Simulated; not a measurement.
# BaAlSiH: moving Ba off its site

BaAlSiH, P3m1, a = 4.334 Å, c = 5.263 Å (as given, not relaxed at this level: -0.4 GPa, forces to 0.06 eV/Å). The structure is a Materials Project entry; whether it is the stable form wasn't checked. The program: PBE, PAW, 420 eV, Γ-centred 9×9×6 mesh on 4 atoms, Gaussian smearing 0.05 eV; no spin polarisation.

```yaml
crystal:
  lattice:
    - [4.33423, 0.00000, 0.00000]
    - [-2.16711, 3.75355, 0.00000]
    - [0.00000, 0.00000, 5.26255]
  atoms:
    - { symbol: Ba, position: [0.00000, 0.00000, 0.00044] }
    - { symbol: Al, position: [0.66667, 0.33333, 0.46525] }
    - { symbol: Si, position: [0.33333, 0.66667, 0.54231] }
    - { symbol: H, position: [0.66667, 0.33333, 0.13491] }
```

Atom 1 (Ba) moves by x along the unit vector (-0.624, -0.360, -0.694), with its periodic images; all else is held. y is the free energy of the cell over the start, F the force along the path summed over the moved atoms.

```tsv
x (Å)	y (meV)	F (eV/Å)
-0.100	16.12	0.35
-0.080	9.97	0.27
-0.060	5.33	0.20
-0.040	2.15	0.12
-0.020	0.39	0.05
0.000	0.00	-0.01
0.040	3.24	-0.15
0.060	6.81	-0.21
0.080	11.65	-0.27
0.100	?	?
```

Task: Fit y = c1 x + c2 x² + c3 x³ to the energies of the other rows, give the force constant, and predict energy and force of the missing row.

Result: Least squares on the rows shown. y = 14.912 x + 1689.1 x² − 710.69 x³. The force constant is 2 c2 = 3.38 eV/Å² (for all images moving together, not for a lone atom). The force −dy/dx at the missing row is -0.33 eV/Å (computed -0.34). At x = 0.100 the fit asked for gives 17.67 meV. The run gave 17.74 meV, so the fit is 0.07 meV too low, a small miss on the scale of the series.

Time and hardware: 9 of the runs behind this (PBE single point; inputs of 4 atoms) needed 8.3 to 23 s of wall time each (median 18 s), on 2 threads of Arm Neoverse N1. Launch command: `dft run input.yaml --threads 2 --pin off --max-ram 2560MiB --backend cpu --events-out ev --progress --plain --runs-dir out`. The hosts were shared, and the program was a development build.
